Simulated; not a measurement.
Sc on an Al site in GdAlGe, calculated

Computed with a plane-wave PAW code (scalar-relativistic, PAW set soft_2): PBE, collinear spin, 420 eV cutoff, k-mesh 3×3×3.

The relaxed host crystal (no gap at this level of theory):

```
CELL_PARAMETERS angstrom
2.04310 -5.28659 0.00000
2.04310 5.28659 0.00000
0.00000 0.00000 5.82500
ATOMIC_POSITIONS crystal
Al 0.00000 0.00000 0.50000
Al 0.00000 0.00000 0.00000
Gd 0.68890 0.31110 0.25000
Gd 0.31110 0.68890 0.75000
Ge 0.39509 0.60491 0.25000
Ge 0.60491 0.39509 0.75000
```

Supercell of 24 atoms, rows of the matrix [[0,1,1],[1,0,1],[2,2,0]] times the cell vectors; Sc on an Al site at (0.000, 0.000, 0.500) in fractions of the cell above. Atoms are relaxed at the host's cell. The cell loses 1 of its 8 Al, so this is a heavily doped crystal.

How does the lattice relax around the defect?

Distances from the Sc atom (Å), by shell of the perfect crystal:

```csv
shell,perfect crystal,"relaxed, charge 0"
4 Ge,2.74,2.74
2 Al,2.91,2.93
4 Gd,3.21,3.28 (3.28 to 3.29)
2 Gd,3.60,3.60
```

```csv
charge,moment of the cell (μB),moment on Sc (μB),gap of the cell on the mesh (eV)
0,56.32,0.04,0.00
```

Formation energy of the neutral defect: -0.09 eV, taking atoms from and to the elements' standard states (no corrections for gases), so it belongs to those chemical potentials alone.

A negative value doesn't mean that the atoms enter by themselves: with the elements as reservoirs, compounds of them would form first.

Relaxed cell at charge 0:

```
GdAlGe Sc_Al charge 0
1.0
     2.0431    5.2866    5.8250
     2.0431   -5.2866    5.8250
     8.1724    0.0000    0.0000
Sc Al Gd Ge
1 7 8 8
Direct
  0.7500 0.7500 0.1250
  0.7500 0.7500 0.6250
  0.2500 0.2496 0.3738
  0.2500 0.2504 0.8762
  0.0046 0.9987 0.9996
  0.9944 0.0018 0.5007
  0.4954 0.5013 0.2504
  0.5056 0.4982 0.7493
  0.9366 0.3140 0.1893
  0.9342 0.3157 0.6853
  0.4309 0.8165 0.4451
  0.4283 0.8170 0.9317
  0.5634 0.1860 0.0607
  0.5658 0.1843 0.5647
  0.0717 0.6830 0.3183
  0.0691 0.6835 0.8049
  0.2309 0.0194 0.1884
  0.2278 0.0231 0.6860
  0.7306 0.5186 0.4357
  0.7315 0.5182 0.9396
  0.2691 0.4806 0.0616
  0.2722 0.4769 0.5640
  0.7685 0.9818 0.3104
  0.7694 0.9814 0.8143
```

Caveats: Gd without a U keeps its half-filled shell, but its 4f levels lie too near the Fermi level; open f or d shells may hold a state above the lowest; small supercell, so energies and levels can be off by tenths of an eV; the atoms kept the symmetry of the start, so a distorted state could lie lower.

Wall time of the runs, where recorded: PBE cell relaxation (6 atoms), 52 s; PBE single point (24 atoms), 63 s; PBE relaxation (24 atoms), 4.5 min. They ran on 8 threads of Arm Neoverse V1. Launch command: `dft run input.yaml --threads 8 --pin off --max-ram 14336MiB --backend cpu --events-out ev --progress --plain --runs-dir out`. This isn't a like-for-like benchmark. The machines were shared with other jobs. The program was a development build.
